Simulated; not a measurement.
## Gradients in CdS at several cell volumes

Reference cell: a COD entry whose atoms were relaxed with PBE, the cell held.

```
Cd S
1.0
     4.15000    0.00000    0.00000
    -2.07500    3.59401    0.00000
     0.00000    0.00000    6.73700
Cd S
2 2
Direct
  0.33333 0.66667 0.99897
  0.66667 0.33333 0.49897
  0.33333 0.66667 0.37603
  0.66667 0.33333 0.87603
```

Atoms are numbered from 1 in the order listed; like atoms form one site, named after its first atom.

All values are calculated (DFT, PBE, plane waves and PAW, scalar-relativistic, 420 eV cutoff, Γ-centred 12×12×7 k-points, Fermi–Dirac smearing 0.02 eV), not measured.

The cell is scaled uniformly, and the ions relax again at each size.

```json
{"V/V₀": "0.94", "Cd V_zz (η)": "0.30 (0.00)", "S V_zz (η)": "-0.054 (0.00)"}
{"V/V₀": "0.96", "Cd V_zz (η)": "0.30 (0.00)", "S V_zz (η)": "-0.058 (0.00)"}
{"V/V₀": "0.98", "Cd V_zz (η)": "0.29 (0.00)", "S V_zz (η)": "-0.062 (0.00)"}
{"V/V₀": "1.00", "Cd V_zz (η)": "0.29 (0.00)", "S V_zz (η)": "-0.066 (0.00)"}
{"V/V₀": "1.02", "Cd V_zz (η)": "0.28 (0.00)", "S V_zz (η)": "-0.070 (0.00)"}
{"V/V₀": "1.04", "Cd V_zz (η)": "0.28 (0.00)", "S V_zz (η)": "-0.074 (0.00)"}
{"V/V₀": "1.06", "Cd V_zz (η)": "?", "S V_zz (η)": "?"}
```

Q: Fill in the row for V/V₀ = 1.06 (V_zz in 10²¹ V/m²).

A: Cd: 0.28 (0.00), S: -0.077 (0.00). Worked for Cd: a power law through the other 6 rows, |V_zz| = 0.29 × (V/V₀)^-0.78, gives 0.28 at V/V₀ = 1.06, against 0.28 from the run (-0.0 %). Logarithmic slopes d ln|V_zz|/d ln V over the series: Cd -0.8, S 3.0. Point charges on a uniformly scaled lattice would give −1; charge that moves in the bonds makes the difference.

Without spin–orbit coupling (the program notes it for Cd) the gradients can shift by some per cent, and by up to a factor of two, as the program warns.

Time and hardware: 7 timed runs behind this (inputs of 4 atoms) needed 15 to 26 s of wall time each (median 16 s), on one thread of AMD EPYC 9R14 (Zen 4). Launch command: `dft run input.yaml --threads 1 --pin off --max-ram 3072MiB --backend cpu --events-out ev --progress --plain --runs-dir out`. The hosts were shared, so the times are rough. The program was a development build.
